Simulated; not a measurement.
## NaTiS2: strain and displacement

```xyz
4
Lattice="1.7345 1.0014 6.8600 -1.7345 1.0014 6.8600 0.0000 -2.0028 6.8600" Properties=species:S:1:pos:R:3 pbc="T T T"
Na    0.0000    0.0000   10.2900
Ti    0.0000    0.0000    0.0000
S     0.0000    0.0000    5.6389
S     0.0000    0.0000   14.9411
```

Atom numbers follow the list: Na1, Ti2, S3, S4.

The cell comes from COD entry 1538532, which wasn't checked; take it as a given geometry.

Spin polarisation is left out, and whether a magnetic state lies lower isn't shown here.

All numbers below come from DFT, LDA, PAW with the program's default frozen-core files, scalar-relativistic.

The runs use a Γ-centred 11×11×11 k mesh, Fermi–Dirac smearing of 0.08 eV, cutoff 420 eV, no spin polarisation; the PAW files were made with PBE, and the program remakes their frozen cores for this functional.

The unchanged cell is at 5.78 GPa.

In a metal, stresses and small energies carry noise from the k mesh.

x, y and z are the Cartesian axes of the cell as listed; fractional coordinates follow a strain, and an engineering shear is twice the off-diagonal strain component.

With equal xy, yz and zx engineering shear strains of -2 %: energy change +6.5 meV/atom; stress change (xx, yy, zz, yz, xz, xy) 0.99, -0.55, 0.16, 1.50, 2.25, 1.91 GPa, compression positive; change of the force on S3 (-0.397, -0.264, -0.021) eV/Å.

(1) With this change (equal xy, yz and zx engineering shear strains of -1 %), what becomes of the energy and stress and forces?

(2) With this change (equal xy, yz and zx engineering shear strains of +1 %), what becomes of the energy and stress and forces?

(3) With this change (equal xy, yz and zx engineering shear strains of +2 %), what becomes of the energy and stress and forces?

Answers

(1) Energy change +1.6 meV/atom; stress change (xx, yy, zz, yz, xz, xy) 0.43, -0.32, 0.04, 0.74, 1.10, 0.94 GPa, compression positive; change of the force on S3 (-0.194, -0.129, -0.005) eV/Å.

(2) Energy change +1.5 meV/atom; stress change (xx, yy, zz, yz, xz, xy) -0.29, 0.40, 0.04, -0.71, -1.06, -0.90 GPa, compression positive; change of the force on S3 (0.186, 0.124, -0.005) eV/Å.

(3) Energy change +6.1 meV/atom; stress change (xx, yy, zz, yz, xz, xy) -0.45, 0.87, 0.15, -1.40, -2.09, -1.77 GPa, compression positive; change of the force on S3 (0.366, 0.244, -0.020) eV/Å.

Time and hardware: 5 timed runs behind this (inputs of 4 atoms) took 43 to 63 s of wall time each (median 47 s), on one thread of Arm Neoverse V1 or Arm Neoverse V2. Launch command: `dft run input.yaml --threads 1 --pin off --max-ram 4096MiB --backend cpu --events-out ev --progress --plain --runs-dir out`. The hosts were shared with other jobs. The program was a development build.
